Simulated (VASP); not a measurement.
# CuO (Tenorite) (Cc) in VASP: a series of runs, part 2 of 2

VASP 6.6.1. The steps go on from the part before.

## 11. Equation of state, PBE, 9.96 Å³/atom (volume scaled by 0.98)

File INCAR:

```
  PREC = Accurate
  ENCUT = 520
  EDIFF = 1E-7
  ISMEAR = -1
  SIGMA = 0.05
  LREAL = False
  LASPH = True
  NELM = 100
  ALGO = Normal
  ISIF = 2
  LWAVE = False
  LCHARG = False
  GGA = PE
  NBANDS = 25
```

File KPOINTS:

```
regular mesh
0
Gamma
  10 10 5
```

File POSCAR:

```
CuO
1.0
    2.3289136198     -1.7019003246      0.0000000000
    2.3289136198      1.7019003246      0.0000000000
   -0.8547786486      0.0000000000      5.0254794206
Cu O
2 2
Direct
    0.4968000000      0.0032000000      0.5000000000
    0.0032000000      0.4968000000      0.0000000000
    0.4056000000      0.5714000000      0.7537000000
    0.5714000000      0.4056000000      0.2537000000
```

Command:

```bash
$ cat potpaw_PBE.64/Cu/POTCAR potpaw_PBE.64/O/POTCAR > POTCAR
$ mpirun -np 1 vasp_std > vasp.out
```

It took 1.8 min on 1 thread of Intel Xeon Platinum 8488C (Sapphire Rapids), shared host; peak memory 0.24 GiB.

The run converged. Its results:

- Free energy: -19.4451 eV
- Pressure: 10.4 GPa
- Largest force: 0.853 eV/Å
- Band gap on the k mesh: none (metal or under the smearing width)

Caveat: the run has no spin polarisation; semilocal functionals often make such compounds metallic where correlation or magnetic order opens a gap, which also shifts bond lengths.

## 12. Equation of state, PBE, 10.37 Å³/atom (volume scaled by 1.02)

File INCAR:

```
SYSTEM = CuO
ALGO     = Normal         ! electronic algorithm
EDIFF    = 1E-7           ! SCF threshold, eV
ENCUT    = 520            ! plane-wave cutoff, eV
GGA      = PE             ! functional
ISIF     = 2              ! what is computed and relaxed
ISMEAR   = -1             ! smearing method
LASPH    = .True.         ! aspherical terms in the spheres
LCHARG   = .False.        ! write CHGCAR
LREAL    = .False.        ! projectors in reciprocal space
LWAVE    = .False.        ! write WAVECAR
NBANDS   = 25             ! bands
NELM     = 80             ! most SCF steps
PREC     = Accurate       ! precision mode
SIGMA    = 0.05           ! smearing width, eV
```

File KPOINTS:

```
k-points
0
Gamma
  10 10 5
  0 0 0
```

File POSCAR:

```
CuO
1.0
    2.3601779360     -1.7247473506      0.0000000000
    2.3601779360      1.7247473506      0.0000000000
   -0.8662535568      0.0000000000      5.0929435705
Cu O
2 2
Direct
    0.4968000000      0.0032000000      0.5000000000
    0.0032000000      0.4968000000      0.0000000000
    0.4056000000      0.5714000000      0.7537000000
    0.5714000000      0.4056000000      0.2537000000
```

Potentials or basis: VASP PAW PBE potentials, release 64 (Cu, O).

Command:

```bash
$ cat potpaw_PBE.64/Cu/POTCAR potpaw_PBE.64/O/POTCAR > POTCAR
$ mpirun -np 1 vasp_std > vasp.out
```

It took 92 s on 1 thread of Intel Xeon Platinum 8488C (Sapphire Rapids), shared host; peak memory 0.24 GiB.

The run converged. Its results:

- Free energy: -19.5128 eV
- Pressure: 2.8 GPa
- Largest force: 0.729 eV/Å
- Band gap on the k mesh: none (metal or under the smearing width)

Caveat: the run has no spin polarisation; semilocal functionals often make such compounds metallic where correlation or magnetic order opens a gap, which also shifts bond lengths.

## 13. Equation of state, PBE, 10.57 Å³/atom (volume scaled by 1.04)

File INCAR:

```
SYSTEM = CuO
ALGO = Normal ; EDIFF = 1E-7
ENCUT = 520 ; GGA = PE
ISIF = 2 ; ISMEAR = -1
LASPH = .TRUE. ; LCHARG = .FALSE.
LREAL = .FALSE. ; LWAVE = .FALSE.
NBANDS = 25 ; NELM = 100
PREC = Accurate ; SIGMA = 0.05
```

File KPOINTS:

```
k-points
0
G
  10 10 5
  0 0 0
```

File POSCAR:

```
CuO
1.0
    2.3755041962     -1.7359473225      0.0000000000
    2.3755041962      1.7359473225      0.0000000000
   -0.8718787375      0.0000000000      5.1260155593
Cu O
2 2
Direct
    0.4968000000      0.0032000000      0.5000000000
    0.0032000000      0.4968000000      0.0000000000
    0.4056000000      0.5714000000      0.7537000000
    0.5714000000      0.4056000000      0.2537000000
```

Command:

```bash
$ cat potpaw_PBE.64/Cu/POTCAR potpaw_PBE.64/O/POTCAR > POTCAR
$ mpirun -np 1 vasp_std > vasp.out
```

Run time: 1.9 min. Hardware: 1 thread of Intel Xeon Platinum 8488C (Sapphire Rapids), shared host; peak memory 0.24 GiB.

It converged, with:

* Free energy: -19.5197 eV
* Pressure: -0.5 GPa
* Largest force: 0.712 eV/Å
* Band gap on the k mesh: none (metal or under the smearing width)

Caveat: the run has no spin polarisation; semilocal functionals often make such compounds metallic where correlation or magnetic order opens a gap, which also shifts bond lengths.

## 14. Equation of state, PBE, 10.77 Å³/atom (volume scaled by 1.06)

File INCAR:

```
PREC     = Accurate       # precision mode
ENCUT    = 520            # plane-wave cutoff, eV
EDIFF    = 1E-7           # SCF threshold, eV
ISMEAR   = -1             # smearing method
SIGMA    = 0.05           # smearing width, eV
LREAL    = False          # projectors in reciprocal space
LASPH    = True           # aspherical terms in the spheres
NELM     = 60             # most SCF steps
ALGO     = Normal         # electronic algorithm
ISIF     = 2              # what is computed and relaxed
LWAVE    = False          # write WAVECAR
LCHARG   = False          # write CHGCAR
GGA      = PE             # functional
NBANDS   = 25             # bands
```

File KPOINTS:

```
Automatic mesh
0
Gamma
  10 10 5
```

File POSCAR:

```
CuO
1.0
    2.3906352041     -1.7470046099      0.0000000000
    2.3906352041      1.7470046099      0.0000000000
   -0.8774322550      0.0000000000      5.1586662202
Cu O
2 2
Direct
    0.4968000000      0.0032000000      0.5000000000
    0.0032000000      0.4968000000      0.0000000000
    0.4056000000      0.5714000000      0.7537000000
    0.5714000000      0.4056000000      0.2537000000
```

Command:

```bash
$ cat potpaw_PBE.64/Cu/POTCAR potpaw_PBE.64/O/POTCAR > POTCAR
$ mpirun -np 1 vasp_std > vasp.out
```

Run time: 1.9 min. Hardware: 1 thread of Intel Xeon Platinum 8488C (Sapphire Rapids), shared host; peak memory 0.24 GiB.

Results (log left out):

```yaml
Free_energy: -19.5111 eV
Pressure: -3.3 GPa
Largest_force: 0.705 eV/Å
Band_gap_on_the_k_mesh: none (metal or under the smearing width)
```

Caveat: the run has no spin polarisation; semilocal functionals often make such compounds metallic where correlation or magnetic order opens a gap, which also shifts bond lengths.

## 15. Equation of state, PBE

Potentials or basis: VASP PAW PBE potentials, release 64 (Cu, O).

No new run: the results of the series are fitted here.

Results:

```
Equilibrium volume                        : 10.55 Å³/atom
Bulk modulus at fixed shape and positions : 160 GPa
Pressure derivative of the bulk modulus   : 4.7
```

Energy against volume, from the lowest point:
```tsv
volume (Å³/atom)	energy (meV/atom)
9.553	57.20
9.756	34.91
9.959	18.65
10.163	7.78
10.366	1.72
10.569	0.00
10.772	2.15
```

Caveat: the cell was scaled at fixed shape and fractional positions, which overstates the stiffness of a crystal with free parameters, most of all of layers and chains; the run has no spin polarisation.
